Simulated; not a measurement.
**BaTiO$_{3}$: settings compared**

Run with:

```bash
dft run input.yaml --threads 1 --pin off --max-ram 2560MiB --backend cpu --events-out ev --progress --plain --runs-dir out
```

input.yaml:

```yaml
crystal:
  lattice:
    - [3.99089671, 0.0, 0.0]
    - [0.0, 7.98179341, 0.0]
    - [0.0, 0.0, 4.00795822]
  atoms:
    - { symbol: Ba, position: [0.0, 0.0, 0.0] }
    - { symbol: Ba, position: [0.0, 0.5, 0.0] }
    - { symbol: Ti, position: [0.5, 0.25, 0.482] }
    - { symbol: Ti, position: [0.5, 0.75, 0.482] }
    - { symbol: O, position: [0.5, 0.25, 0.016] }
    - { symbol: O, position: [0.5, 0.75, 0.016] }
    - { symbol: O, position: [0.5, 0.0, 0.515] }
    - { symbol: O, position: [0.5, 0.5, 0.515] }
    - { symbol: O, position: [0.0, 0.25, 0.515] }
    - { symbol: O, position: [0.0, 0.75, 0.515] }
  symmetry: { tolerance: 0.0003 }
kpoints:
  mp_grid: { grid: [5, 3, 5], shift: [0, 0, 0] }
magnetization:
  spin_polarized: false
scf:
  occupations: { method: fermi_dirac }
hamiltonian:
  pseudopotentials: { kind: paw }
  xc: r2scan
basis:
  ecutwfc: 500
output:
  forces: true
  stress: true
  eigenvalues: true
```

Origin of the cell: a database entry, scaled a little.

The smearing width isn't typed, so it takes its default of 0.1 eV.

Output of this run (shortened):

```
Pseudopotentials: kind: paw
Pseudopotential: Ba, paw, valence charge 10, recommended cutoff 500 eV (meta_gga), Ba.paw
Pseudopotential: Ti, paw, valence charge 12, recommended cutoff 500 eV (meta_gga), Ti.paw
Pseudopotential: O, paw, valence charge 6, recommended cutoff 500 eV (meta_gga), O.paw
Functional definition: r2SCAN
  exchange = r2scan_x(k0 = k0, k1 = k1, a1 = a1)
  correlation = r2scan_c
Crystal: 10 atoms, lattice volume = 127.672 Å³
Basis set: ecut = 500 eV, 3245 PW (Γ), exchange–correlation on 120×240×120 points (64 copies of the dense FFT grid, shifted against one another)
Bands: 50, of which v1, the nominal top of the filled ones, is band 40 counted from 1 (39 counted from 0)
Symmetry: 8 space group operations
[… 11 lines left out …]
Initial density: superposition of atomic densities (neutral atoms: chi_scale 0, normalization atom), corrected by the library's trained network
Functional: x = r2scan, c = r2scan; τ floored in thin density (d = 2e-4 eV/Å³)
SCF iter   1: F=—  HF=-20367.411663 eV  Δρ=2.14e-2  dr2=7.33e-1  dr2_τ=4.88e-1
SCF iter   2: F=—  HF=-20367.624981 eV  Δρ=1.09e-2  dr2=9.16e-2  dr2_τ=3.93e-2  defer=32
SCF iter   3: F=—  HF=-20367.612923 eV  Δρ=3.62e-3  dr2=1.11e-2  dr2_τ=8.37e-4  defer=32
SCF iter   4: F=—  HF=-20367.611473 eV  Δρ=1.48e-3  dr2=1.97e-3  dr2_τ=3.09e-4  defer=32
SCF iter   5: F=—  HF=-20367.611191 eV  Δρ=3.34e-4  dr2=1.09e-4  dr2_τ=9.79e-6  defer=32
SCF iter   6: F=—  HF=-20367.611201 eV  Δρ=1.64e-4  dr2=2.98e-5  dr2_τ=4.23e-6  defer=32
SCF iter   7: F=—  HF=-20367.611179 eV  Δρ=5.06e-5  dr2=3.57e-6  dr2_τ=1.94e-7  defer=32
SCF iter   8: F=—  HF=-20367.611179 eV  Δρ=1.72e-5  dr2=4.29e-7  dr2_τ=2.69e-8  defer=32
SCF iter   9: F=-20367.611179 eV  HF=-20367.611179 eV  Δρ=4.21e-6  dr2=2.43e-8  dr2_τ=4.37e-10
SCF 1 converged in 9 iterations: F = -20367.611179 eV  dr2 = 2.43e-8
SCF converged after 9 iterations
Free energy (F): -20367.611179 eV
Harris-Foulkes:  -20367.611179 eV  (|F-HF|=2.03e-8)
Internal energy: -20367.611173 eV  (E = F + TS)
E sigma→0 (E₀):  -20367.611176 eV
Entropy (-TS):   -0.000006 eV (-0.001 meV/atom)
Fermi energy:    11.250694 eV
--- Per-component energies (eV) ---
  E_band       = -342.095921
  E_kinetic    = 1949.072469
  E_local      = -4185.665512  (includes V_loc(G=0)·N_el)
  E_nonlocal   = 399.100658
  E_hartree    = 1636.501127
  E_xc         = -951.134817
  E_vxc        = -1209.136420  (∫ρ·V_xc dr)
  E_paw        = -13570.143333  (= ΣΔE_a)
  E_vpaw       = -641.978700  (= ΣTr[D̂ρ^β])
  E_aug_tail   = 0.006283  (compensation charges beyond the density's cutoff)
  E_vtau       = 73.503166  (kinetic-family band-sum trace: ∫τ·v_τ [+ j·A + Jᵃ·Aᵃ] dr)
  E_ewald      = -5644.790321
  E_core_change = -0.557728  (= ΣΔE_core)
  E_smearing   = -0.000006  (= −TS)
  Σ components = -20367.611179   (vs F -20367.611179, Δ=0.00e0)
--- Forces (eV/Å), atoms counted from 1 ---
  atom   1  Ba     0.000000     0.000000    -0.087402
[… 4 lines left out …]
  atom   6  O     -0.000000     0.000000     0.397310
  atom   7  O      0.000000    -0.000000    -0.184420
  atom   8  O      0.000000    -0.000000    -0.184420
  atom   9  O      0.000000    -0.000000    -0.179952
  atom  10  O      0.000000    -0.000000    -0.179952
  max |Σ_I F_I| component: 1.67e-4 eV/Å
--- Stress (GPa, compression-positive) ---
        0.176712       0.000000       0.000000
        0.000000       0.176355       0.000000
        0.000000       0.000000       1.757921
  P = ⅓ Tr σ = 0.7037 GPa (7.037 kbar)
```

The same input was run again with these changes:

1. `basis.ecutwfc` 500 → "40.4 Ry"
2. `scf.n_extra_bands` default → 32; `basis.xc_grid` default → 3; typed moments: none
3. `basis.ecutwfc` 500 → "700 eV"
4. `magnetization` { spin_polarized: false } → { spin_polarized: true, spin_orbit: true }; `hamiltonian.pseudopotentials` { kind: paw } → { kind: nc }; `scf.max_iter` default → 80; typed moments: none

| run | end | SCF iterations | P (GPa) | max force component (eV/Å) | moment (μB) | ΔE(σ→0) (meV/atom) |
| --- | --- | --- | --- | --- | --- | --- |
| base | converged | 9 | 0.70 | 0.397 | – | 0 |
| 1 | converged | 9 | 0.70 | 0.399 | – | -0.89 |
| 2 | converged | 9 | 0.70 | 0.397 | – | 0.00 |
| 3 | converged | 9 | 0.71 | 0.399 | – | -2.72 |
| 4 | input refused | 0 | – | – | – | – |

Energies are compared only where functional, datasets, charge and starting cell are the same.

The base run ran for 32 s of wall time on 1 CPU thread(s) of a shared host, from the program's own first density.
